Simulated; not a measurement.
## What DFT gives for Cs₂ThCl₆

```xyz
9
Lattice="7.5843 0.0000 0.0000 -3.7922 6.5682 0.0000 0.0000 0.0000 6.0145" Properties=species:S:1:pos:R:3 pbc="T T T"
Th    0.0000    0.0000    0.0000
Cl   -1.7671    5.3991    1.5397
Cl    0.0000    2.3383    1.5397
Cl    1.7671    5.3991    1.5397
Cl    5.5593    1.1691    4.4748
Cl    2.0250    1.1691    4.4748
Cl    3.7922    4.2299    4.4748
Cs   -0.0004    4.3790    4.5109
Cs    3.7925    2.1892    1.5036
```

Level: PBE, no spin polarisation; 420 eV; 4×4×4 Γ-centred mesh; fermi-dirac occupations (width 0.1 eV); the program, fixed geometry.

Task: How is the charge shared?

Result: Bader charges in e: Cs +0.87, Th +2.52, Cl -0.71. In the mean Th gives up most and Cl takes most.

Task: What is the formation energy?

Result: -2.17 eV an atom against the elements' usual phases (free molecules for gases, crystals otherwise, with no correction for O₂ or N₂), so it is bound against them; other compounds may still compete. Relaxing would lower it.

Task: Is the cell too large or too small?

Result: The pressure is -1.4 GPa (compression positive), so with the atoms held at these fractions the cell would first shrink; the forces are large, so a full relaxation may end otherwise.

Task: Metal or insulator? Give the gap.

Result: The gap is 3.88 eV, indirect (the least direct gap found is 3.90 eV).

Origin: a database entry at a rescaled volume. Caveats: no spin-orbit coupling, which can shift this gap by tenths of an eV.

Run time: the run behind this (9 atoms in its input) needed 76 s (wall time) on one thread (processor not recorded). The program was a development build.
